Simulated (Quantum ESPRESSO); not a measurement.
# SiTe2 (P-3m1) in Quantum ESPRESSO: further runs, part 2 of 2

Quantum ESPRESSO 7.5. The steps go on from the part before.

**4. Single point, LDA, 28.34 Å³/atom**

File pw.in:

```
&CONTROL
  calculation = 'scf'
  prefix = 'pwscf'
  outdir = './tmp'
  pseudo_dir = './pseudo'
  tprnfor = .true.
  tstress = .true.
  disk_io = 'nowf'
/
&SYSTEM
  ibrav = 0
  nat = 3
  ntyp = 2
  ecutwfc = 45
  ecutrho = 360
  nbnd = 14
  occupations = 'smearing'
  smearing = 'fd'
  degauss = 0.00367493
/
&ELECTRONS
  conv_thr = 6d-10
  electron_maxstep = 120
  mixing_beta = 0.5
/
ATOMIC_SPECIES
Te   127.6000 te_lda_v1.uspp.F.UPF
Si    28.0850 si_lda_v1.uspp.F.UPF
CELL_PARAMETERS angstrom
   3.7491063681    0.0000000000    0.0000000000
  -1.8745531840    3.2468213562    0.0000000000
   0.0000000000    0.0000000000    6.9834113420
ATOMIC_POSITIONS crystal
Te     0.6666666667    0.3333333333    0.2265916000
Te     0.3333333333    0.6666666667    0.7734084000
Si     0.0000000000    0.0000000000    0.0000000000
K_POINTS automatic
8 8 4 0 0 0
```

Started as:

```sh
OMP_NUM_THREADS=1 mpirun -n 2 pw.x -nk 2 -in pw.in > pw.out
```

Run time: 14 s. Hardware: 2 MPI ranks of Arm Neoverse V2, shared host; peak memory 0.36 GiB.

The run converged. Its results:

- Free energy: -853.1405 eV
- Pressure: -0.1 GPa
- Largest force: 0.383 eV/Å
- Band gap on the k mesh: none (metal or under the smearing width)

**5. Single point, LDA, 28.93 Å³/atom**

pw.in: that of step 4 with these lines changed.

```diff
@@ -29,5 +29,5 @@
 CELL_PARAMETERS angstrom
-   3.7491063681    0.0000000000    0.0000000000
-  -1.8745531840    3.2468213562    0.0000000000
-   0.0000000000    0.0000000000    6.9834113420
+   3.7749630912    0.0000000000    0.0000000000
+  -1.8874815455    3.2692139353    0.0000000000
+   0.0000000000    0.0000000000    7.0315743215
 ATOMIC_POSITIONS crystal
```

Started as:

```sh
OMP_NUM_THREADS=1 mpirun -n 2 pw.x -nk 2 -in pw.in > pw.out
```

It took 14 s on 2 MPI ranks of Arm Neoverse V2, shared host; peak memory 0.36 GiB.

It converged, with:

```yaml
Free_energy: -853.1325 eV
Pressure: -1.3 GPa
Largest_force: 0.204 eV/Å
Band_gap_on_the_k_mesh: none (metal or under the smearing width)
```

**6. Single point, LDA, 29.52 Å³/atom**

pw.in: that of step 5 with these lines changed.

```diff
@@ -29,5 +29,5 @@
 CELL_PARAMETERS angstrom
-   3.7749630912    0.0000000000    0.0000000000
-  -1.8874815455    3.2692139353    0.0000000000
-   0.0000000000    0.0000000000    7.0315743215
+   3.8004703723    0.0000000000    0.0000000000
+  -1.9002351861    3.2913038887    0.0000000000
+   0.0000000000    0.0000000000    7.0790864000
 ATOMIC_POSITIONS crystal
```

Potentials or basis: GBRV 1.5 LDA.

Started as:

```sh
OMP_NUM_THREADS=1 mpirun -n 2 pw.x -nk 2 -in pw.in > pw.out
```

Wall time 15 s (2 MPI ranks of Arm Neoverse V2, shared host); peak memory 0.38 GiB.

The run converged. Its results:

| Property | Result |
| --- | --- |
| Free energy | -853.1120 eV |
| Pressure | -2.4 GPa |
| Largest force | 0.040 eV/Å |
| Band gap on the k mesh | none (metal or under the smearing width) |

**7. Single point, LDA, 30.11 Å³/atom**

pw.in: that of step 6 with these lines changed.

```diff
@@ -29,5 +29,5 @@
 CELL_PARAMETERS angstrom
-   3.8004703723    0.0000000000    0.0000000000
-  -1.9002351861    3.2913038887    0.0000000000
-   0.0000000000    0.0000000000    7.0790864000
+   3.8256397838    0.0000000000    0.0000000000
+  -1.9128198918    3.3131012384    0.0000000000
+   0.0000000000    0.0000000000    7.1259691332
 ATOMIC_POSITIONS crystal
```

Started as:

```sh
OMP_NUM_THREADS=1 mpirun -n 2 pw.x -nk 2 -in pw.in > pw.out
```

Wall time 16 s (2 MPI ranks of Arm Neoverse V2, shared host); peak memory 0.38 GiB.

The run converged. Its results:

```yaml
Free_energy: -853.0806 eV
Pressure: -3.3 GPa
Largest_force: 0.111 eV/Å
Band_gap_on_the_k_mesh: none (metal or under the smearing width)
```

**8. Single point, LDA, 30.70 Å³/atom**

pw.in: that of step 7 with these lines changed.

```diff
@@ -29,5 +29,5 @@
 CELL_PARAMETERS angstrom
-   3.8256397838    0.0000000000    0.0000000000
-  -1.9128198918    3.3131012384    0.0000000000
-   0.0000000000    0.0000000000    7.1259691332
+   3.8504822966    0.0000000000    0.0000000000
+  -1.9252411483    3.3346154857    0.0000000000
+   0.0000000000    0.0000000000    7.1722429566
 ATOMIC_POSITIONS crystal
```

Started as:

```sh
OMP_NUM_THREADS=1 mpirun -n 2 pw.x -nk 2 -in pw.in > pw.out
```

Run time: 15 s. Hardware: 2 MPI ranks of Arm Neoverse V2, shared host; peak memory 0.38 GiB.

It converged, with:

* Free energy: -853.0394 eV
* Pressure: -4.1 GPa
* Largest force: 0.251 eV/Å
* Band gap on the k mesh: none (metal or under the smearing width)

**9. Single point, LDA, 31.29 Å³/atom**

pw.in: that of step 8 with these lines changed.

```diff
@@ -29,5 +29,5 @@
 CELL_PARAMETERS angstrom
-   3.8504822966    0.0000000000    0.0000000000
-  -1.9252411483    3.3346154857    0.0000000000
-   0.0000000000    0.0000000000    7.1722429566
+   3.8750083228    0.0000000000    0.0000000000
+  -1.9375041614    3.3558556474    0.0000000000
+   0.0000000000    0.0000000000    7.2179272645
 ATOMIC_POSITIONS crystal
```

Potentials or basis: GBRV 1.5 LDA.

Started as:

```sh
OMP_NUM_THREADS=1 mpirun -n 2 pw.x -nk 2 -in pw.in > pw.out
```

Wall time 15 s (2 MPI ranks of Arm Neoverse V2, shared host); peak memory 0.38 GiB.

Results (log left out):

* Free energy: -852.9895 eV
* Pressure: -4.9 GPa
* Largest force: 0.380 eV/Å
* Band gap on the k mesh: none (metal or under the smearing width)

**10. Equation of state, LDA**

This step only gathers the single runs of the series.

What came out:

- Equilibrium volume: 28.28 Å³/atom
- Bulk modulus at fixed shape and positions: 61 GPa
- Pressure derivative of the bulk modulus: 4.6

Energy against volume, from the lowest point:
```tsv
volume (Å³/atom)	energy (meV/atom)
27.745	1.94
28.336	0.00
28.926	2.68
29.516	9.50
30.107	19.98
30.697	33.71
31.287	50.35
```

Caveat: the cell was scaled at fixed shape and fractional positions, which overstates the stiffness of a crystal with free parameters, most of all of layers and chains.
